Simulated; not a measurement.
# GaAs (P1): convergence with k mesh

Aim: find how far k mesh must go before the results for GaAs settle, at PBE. This setting moves, with any that are tied to it; all else stays.

Everything below comes from runs of the program. Logs are shortened: lines on timing, memory, paths and dates and some standing lists are left out, and cuts for length are marked.

### Step 1. The cell of the first run

The typed cell holds 2 atoms: a = 2.675 Å, b = 5.269 Å, c = 2.822 Å, α = 90.00°, β = 90.00°, γ = 90.00°.

The cell comes from a database or a generator and needn't be the stable form of this composition.

The cell isn't the ideal one: atoms moved at random, drawn with an rms of 0.05 Å.

### Step 2. With k mesh 3 × 2 × 3

File input.yaml:

```yaml
crystal:
  lattice:
    - [2.675063, 0.0, 0.0]
    - [0.0, 5.269478, 0.0]
    - [0.0, 0.0, 2.8221]
  atoms:
    - { symbol: As, position: [-0.000176, 0.006376, -0.003754] }
    - { symbol: Ga, position: [-0.026972, 0.501687, 0.645821] }
hamiltonian:
  xc: pbe
  pseudopotentials: { kind: nc, accuracy: standard }
kpoints:
  mp_grid: { grid: [3, 2, 3] }
scf:
  occupations: { method: methfessel_paxton, width: 0.05 }
output:
  forces: true
  stress: true
  eigenvalues: true
```

Potentials or basis: PseudoDojo standard (PBE files).

Run with:

```
dft run input.yaml --threads 2 --pin off --max-ram 5632MiB --backend cpu --events-out ev --progress --plain --runs-dir out
```

The program printed:

```text
Warning: RAYON_NUM_THREADS=2 ignored (pool sized by the plan → 2); use --threads N
Engine: dft, aarch64-unknown-linux-gnu
Pseudopotentials: kind: nc
Pseudopotential: As, nc, valence charge 15, recommended cutoff 1142.878222 eV (normal), As.nc.paw (PseudoDojo's, or run here from an input of PseudoDojo's; its table is named by hamiltonian.pseudopotentials.accuracy)
Pseudopotential: Ga, nc, valence charge 13, recommended cutoff 1088.45545 eV (normal), Ga.nc.paw (PseudoDojo's, or run here from an input of PseudoDojo's; its table is named by hamiltonian.pseudopotentials.accuracy)
Functional definition: PBE
  parameter kappa = 0.804
  parameter beta = 0.06672455060314922
  exchange = pbe_x(kappa = kappa, mu = beta*pi^2/3)
  correlation = pbe_c(beta = beta)
Crystal: 2 atoms, lattice volume = 39.781 Å³
Basis set: ecut = 1142.878222 eV, 3517 PW (Γ), exchange–correlation on 60×120×64 points (8 copies of the dense FFT grid, shifted against one another)
Bands: 18, of which v1, the nominal top of the filled ones, is band 14 counted from 1 (13 counted from 0)
Symmetry: 1 space group operations
Space group: P1 (ITA 1), of the structure as read, at distance tolerance 3.4e-5 Å
k-points: 10 of 18 (time reversal used)
Non-local potential: As, projectors of the file, l = 0: 2, l = 1: 2, l = 2: 2
Non-local potential: Ga, projectors of the file, l = 0: 2, l = 1: 2, l = 2: 2
Initial density: superposition of atomic densities (chi_scale 0.1, normalization cell, long waves kept (reshape's long-wave potential 0.07 eV rms))
Initial wavefunctions: pseudopotential atomic-orbital guess
Functional: x = pbe(κ = 0.804, μ = 0.2195149727645171), c = pbe(β = 0.06672455060314922)
SCF iter   1: F=—  HF=-4967.084346 eV  |F-HF|=—  |Δ(HF+E_count)|=         —  Δρ=2.76e-2  dr2=4.61e-1  ethr=3.10e-3  ⟨swp⟩=5.7  Hψ=839  notcnv=0
preconditioner: auto → none  [insulator: Δε(μ)=0.158 eV  Ē_g=15.800 eV  σ=0.050 eV  W_gap=0.59  n_scr=12 (ndim 8)  ℏωp=25.0 eV  f_vac=0.000  D(μ)=5.79/eV (n_scr^D=84)  ε∞_Penn≈3.5]
SCF iter   2: F=—  HF=-4967.149306 eV  |F-HF|=—  |Δ(HF+E_count)|=   6.50e-2  S|Δr|=    0.00e0  Δρ=1.92e-2  dr2=7.06e-1  ethr=1.65e-3  ⟨swp⟩=3.2  Hψ=377  notcnv=0  defer=2
SCF iter   3: F=—  HF=-4966.989242 eV  |F-HF|=—  |Δ(HF+E_count)|=   1.60e-1  S|Δr|=    0.00e0  Δρ=9.12e-3  dr2=2.89e-2  ethr=1.65e-3  ⟨swp⟩=2.8  Hψ=289  notcnv=0  defer=2
SCF iter   4: F=—  HF=-4966.988832 eV  |F-HF|=—  |Δ(HF+E_count)|=   4.10e-4  S|Δr|=    0.00e0  Δρ=8.33e-3  dr2=1.25e-1  ethr=1.03e-4  ⟨swp⟩=3.0  Hψ=333  notcnv=0  defer=2
SCF iter   5: F=—  HF=-4966.983500 eV  |F-HF|=—  |Δ(HF+E_count)|=   5.33e-3  S|Δr|=    0.00e0  Δρ=1.93e-3  dr2=5.54e-3  ethr=1.03e-4  ⟨swp⟩=2.1  Hψ=269  notcnv=0  defer=2
SCF iter   6: F=—  HF=-4966.982863 eV  |F-HF|=—  |Δ(HF+E_count)|=   6.37e-4  S|Δr|=    0.00e0  Δρ=1.34e-3  dr2=3.06e-3  ethr=1.98e-5  ⟨swp⟩=1.4  Hψ=200  notcnv=0  defer=2
SCF iter   7: F=—  HF=-4966.982260 eV  |F-HF|=—  |Δ(HF+E_count)|=   6.03e-4  S|Δr|=    0.00e0  Δρ=7.35e-4  dr2=8.79e-4  ethr=1.09e-5  ⟨swp⟩=1.0  Hψ=178  notcnv=0  defer=2
SCF iter   8: F=—  HF=-4966.981950 eV  |F-HF|=—  |Δ(HF+E_count)|=   3.10e-4  S|Δr|=    0.00e0  Δρ=4.98e-4  dr2=4.32e-4  ethr=3.14e-6  ⟨swp⟩=1.9  Hψ=194  notcnv=0  defer=2
SCF iter   9: F=—  HF=-4966.981813 eV  |F-HF|=—  |Δ(HF+E_count)|=   1.37e-4  S|Δr|=    0.00e0  Δρ=2.27e-4  dr2=8.51e-5  ethr=1.54e-6  ⟨swp⟩=1.8  Hψ=189  notcnv=0  defer=2
SCF iter  10: F=—  HF=-4966.981809 eV  |F-HF|=—  |Δ(HF+E_count)|=   4.09e-6  S|Δr|=    0.00e0  Δρ=1.23e-4  dr2=1.96e-5  ethr=3.04e-7  ⟨swp⟩=1.8  Hψ=190  notcnv=0  defer=2
SCF iter  11: F=—  HF=-4966.981810 eV  |F-HF|=—  |Δ(HF+E_count)|=   1.62e-6  S|Δr|=    0.00e0  Δρ=1.36e-4  dr2=2.84e-5  ethr=6.99e-8  ⟨swp⟩=1.9  Hψ=193  notcnv=0  defer=2
SCF iter  12: F=—  HF=-4966.981807 eV  |F-HF|=—  |Δ(HF+E_count)|=   3.01e-6  S|Δr|=    0.00e0  Δρ=5.69e-5  dr2=4.86e-6  ethr=6.99e-8  ⟨swp⟩=1.0  Hψ=178  notcnv=0  defer=2
SCF iter  13: F=-4966.981807 eV  HF=-4966.981807 eV  |F-HF|=1.19e-8  |Δ(HF+E_count)|=   5.81e-7  S|Δr|=    0.00e0  Δρ=3.22e-6  dr2=1.40e-8  ethr=3.57e-10  ⟨swp⟩=5.3  Hψ=755  notcnv=0
SCF 1 converged in 13 iterations: F = -4966.981807 eV  dr2 = 1.40e-8
SCF converged after 13 iterations
Stability not checked: this state was not tested for a lower state beside it, because cold or Methfessel-Paxton smearing, or corrected tetrahedra, fill the levels in a way that the test cannot read (fill_not_monotonic; see scf.lower_state_search)
Free energy (F): -4966.981807 eV
Harris-Foulkes:  -4966.981807 eV  (|F-HF|=1.19e-8)
Internal energy: -4966.981389 eV  (E = F + TS)
E sigma→0 (E₀):  -4966.981702 eV
Entropy (-TS):   -0.000418 eV (-0.209 meV/atom)
Fermi energy:    10.310771 eV
--- Per-component energies (eV) ---
  E_band       = -243.859821
  E_kinetic    = 3780.361862
  E_local      = -3422.764882  (includes V_loc(G=0)·N_el)
  E_nonlocal   = -2465.287060
  E_hartree    = 1333.294731
  E_xc         = -1215.646922
  E_vxc        = -802.759687  (∫ρ·V_xc dr)
  E_ewald      = -2976.939117
  E_smearing   = -0.000418  (= −TS)
  E_closure    = 0.000000  (closes the sum)
  Σ components = -4966.981807   (vs F -4966.981807, Δ=0.00e0)
--- Forces (eV/Å), atoms counted from 1 ---
  atom   1  As    -0.03065617     0.08132417    -0.19218222
  atom   2  Ga     0.03065668    -0.08131652     0.19219506
  max |Σ_I F_I| component: 1.28e-5 eV/Å
--- Stress (GPa, compression-positive) ---
       18.416703      -0.005857      -0.052017
       -0.005857     -27.951092      -0.183014
       -0.052017      -0.183014       6.626839
  P = ⅓ Tr σ = -0.9692 GPa (-9.692 kbar)
--- Band table (eV; the first three rows and the last of 10) ---
  k-point 0: bands = ["-24.2229", "-24.1698", "-24.1110", "-24.0773", "-23.9931", "-5.2311", "-4.9507", "-4.7418", "-4.7319", "-4.7267", "-2.2826", "2.7484", "5.5323", "15.4558", "17.2228", "17.8200", "18.5559", "21.2421"]
  k-point 1: bands = ["-24.2071", "-24.1846", "-24.1099", "-24.0459", "-24.0052", "-5.1580", "-4.8495", "-4.8134", "-4.7737", "-4.7185", "-0.4817", "4.3646", "7.5178", "7.7085", "11.5534", "14.2665", "18.6232", "21.9744"]
  k-point 2: bands = ["-24.2228", "-24.1698", "-24.1110", "-24.0773", "-23.9931", "-5.2300", "-4.9383", "-4.7418", "-4.7331", "-4.7270", "-1.8448", "0.7833", "10.4660", "11.3963", "15.6567", "17.5094", "18.8519", "20.5861"]
  k-point 9: bands = ["-24.1922", "-24.1821", "-24.1345", "-24.0308", "-23.9815", "-4.9863", "-4.8696", "-4.8261", "-4.7908", "-4.7424", "1.9173", "5.0788", "9.4598", "10.2649", "10.9139", "13.1184", "14.7482", "15.7422"]
```

Wall time 1.4 s (2 threads of Arm Neoverse V2, shared host); peak memory 0.3 GiB.

What came out:

| Item | Value |
| --- | --- |
| Free energy | -4966.9818 eV |
| Pressure | -1.0 GPa |
| Largest force | 0.211 eV/Å |
| Band gap on the k mesh | none (metal or under the smearing width) |

### Step 3. With k mesh 4 × 2 × 4

Changes to input.yaml since step 2:

```diff
@@ -12,3 +12,3 @@
 kpoints:
-  mp_grid: { grid: [3, 2, 3] }
+  mp_grid: { grid: [4, 2, 4] }
 scf:
```

Potentials or basis: PseudoDojo standard (PBE files).

Run with:

```
dft run input.yaml --threads 2 --pin off --max-ram 5632MiB --backend cpu --events-out ev --progress --plain --runs-dir out
```

Run time: 2 s. Hardware: 2 threads of Arm Neoverse V2, shared host; peak memory 0.34 GiB.

Results:

- Free energy: -4966.7107 eV
- Pressure: -0.1 GPa
- Largest force: 0.162 eV/Å
- Band gap on the k mesh: none (metal or under the smearing width)

### Step 4. With k mesh 5 × 3 × 5

Changes to input.yaml since step 3:

```diff
@@ -12,3 +12,3 @@
 kpoints:
-  mp_grid: { grid: [4, 2, 4] }
+  mp_grid: { grid: [5, 3, 5] }
 scf:
```

Run with:

```
dft run input.yaml --threads 2 --pin off --max-ram 5632MiB --backend cpu --events-out ev --progress --plain --runs-dir out
```

Run time: 5.7 s. Hardware: 2 threads of Arm Neoverse V2, shared host; peak memory 0.38 GiB.

What came out:

| Quantity | Value |
| --- | --- |
| Free energy | -4966.7975 eV |
| Pressure | -0.9 GPa |
| Largest force | 0.077 eV/Å |
| Band gap on the k mesh | none (metal or under the smearing width) |

### Step 5. With k mesh 6 × 3 × 5

Changes to input.yaml since step 4:

```diff
@@ -12,3 +12,3 @@
 kpoints:
-  mp_grid: { grid: [5, 3, 5] }
+  mp_grid: { grid: [6, 3, 5] }
 scf:
```

Run with:

```
dft run input.yaml --threads 2 --pin off --max-ram 5632MiB --backend cpu --events-out ev --progress --plain --runs-dir out
```

It took 5.4 s on 2 threads of Arm Neoverse V2, shared host; peak memory 0.39 GiB.

Results:

```
Free energy            : -4966.9539 eV
Pressure               : 0.1 GPa
Largest force          : 0.081 eV/Å
Band gap on the k mesh : none (metal or under the smearing width)
```

### Step 6. With k mesh 7 × 4 × 7

Changes to input.yaml since step 5:

```diff
@@ -12,3 +12,3 @@
 kpoints:
-  mp_grid: { grid: [6, 3, 5] }
+  mp_grid: { grid: [7, 4, 7] }
 scf:
```

Potentials or basis: PseudoDojo standard (PBE files).

Run with:

```
dft run input.yaml --threads 2 --pin off --max-ram 5632MiB --backend cpu --events-out ev --progress --plain --runs-dir out
```

Run time: 11 s. Hardware: 2 threads of Arm Neoverse V2, shared host; peak memory 0.49 GiB.

The run converged. Its results:

| Item | Value |
| --- | --- |
| Free energy | -4966.9409 eV |
| Pressure | 0.1 GPa |
| Largest force | 0.047 eV/Å |
| Band gap on the k mesh | none (metal or under the smearing width) |

### Step 7. With k mesh 9 × 5 × 8

Changes to input.yaml since step 6:

```diff
@@ -12,3 +12,3 @@
 kpoints:
-  mp_grid: { grid: [7, 4, 7] }
+  mp_grid: { grid: [9, 5, 8] }
 scf:
```

Run with:

```
dft run input.yaml --threads 2 --pin off --max-ram 5632MiB --backend cpu --events-out ev --progress --plain --runs-dir out
```

Run time: 18 s. Hardware: 2 threads of Arm Neoverse V2, shared host; peak memory 0.63 GiB.

The run converged. Its results:

```
Free energy            : -4966.9430 eV
Pressure               : 0.0 GPa
Largest force          : 0.095 eV/Å
Band gap on the k mesh : none (metal or under the smearing width)
```

### Step 8. With k mesh 11 × 6 × 11

Changes to input.yaml since step 7:

```diff
@@ -12,3 +12,3 @@
 kpoints:
-  mp_grid: { grid: [9, 5, 8] }
+  mp_grid: { grid: [11, 6, 11] }
 scf:
```

Run with:

```
dft run input.yaml --threads 2 --pin off --max-ram 5632MiB --backend cpu --events-out ev --progress --plain --runs-dir out
```

Run time: 35 s. Hardware: 2 threads of Arm Neoverse V2, shared host; peak memory 0.95 GiB.

The run converged. Its results:

```
Free energy            : -4966.9578 eV
Pressure               : -0.1 GPa
Largest force          : 0.083 eV/Å
Band gap on the k mesh : none (metal or under the smearing width)
```

### Step 9. With k mesh 14 × 7 × 13

Changes to input.yaml since step 8:

```diff
@@ -12,3 +12,3 @@
 kpoints:
-  mp_grid: { grid: [11, 6, 11] }
+  mp_grid: { grid: [14, 7, 13] }
 scf:
```

Potentials or basis: PseudoDojo standard (PBE files).

Run with:

```
dft run input.yaml --threads 2 --pin off --max-ram 5632MiB --backend cpu --events-out ev --progress --plain --runs-dir out
```

Run time: 61 s. Hardware: 2 threads of Arm Neoverse V2, shared host; peak memory 1.4 GiB.

It converged, with:

| Quantity | Value |
| --- | --- |
| Free energy | -4966.9610 eV |
| Pressure | 0.1 GPa |
| Largest force | 0.070 eV/Å |
| Band gap on the k mesh | none (metal or under the smearing width) |

### Step 10. With k mesh 16 × 8 × 15

Changes to input.yaml since step 9:

```diff
@@ -12,3 +12,3 @@
 kpoints:
-  mp_grid: { grid: [14, 7, 13] }
+  mp_grid: { grid: [16, 8, 15] }
 scf:
```

Run with:

```
dft run input.yaml --threads 2 --pin off --max-ram 5632MiB --backend cpu --events-out ev --progress --plain --runs-dir out
```

Run time: 86 s. Hardware: 2 threads of Arm Neoverse V2, shared host; peak memory 2 GiB.

It converged, with:

```
Free energy            : -4966.9694 eV
Pressure               : 0.0 GPa
Largest force          : 0.061 eV/Å
Band gap on the k mesh : none (metal or under the smearing width)
```

### Step 11. Result

```tsv
k mesh	energy less the tightest run, at zero smearing (meV/atom)	pressure (GPa)	largest force (eV/Å)	SCF cycles	CPU time (s)	peak memory (GiB)
3 × 2 × 3	-6.18	-0.97	0.211	13	2.7	0.3
4 × 2 × 4	129.47	-0.13	0.162	9	3.9	0.34
5 × 3 × 5	86.02	-0.87	0.077	14	11	0.38
6 × 3 × 5	7.71	0.09	0.081	10	11	0.39
7 × 4 × 7	14.27	0.13	0.047	9	21	0.49
9 × 5 × 8	13.25	-0.01	0.095	9	35	0.63
11 × 6 × 11	5.79	-0.10	0.083	8	70	0.95
14 × 7 × 13	4.24	0.06	0.070	8	120	1.4
16 × 8 × 15	0.00	-0.05	0.061	7	170	2
```

Not settled before the last step: the energy (to 1 meV/atom), the pressure (to 0.1 GPa), the largest force (to 0.005 eV/Å). Meshes of other sizes hit other points, so gaps and Fermi surfaces needn't settle smoothly. The tightest run that finished is the yardstick and may itself not be fully converged.
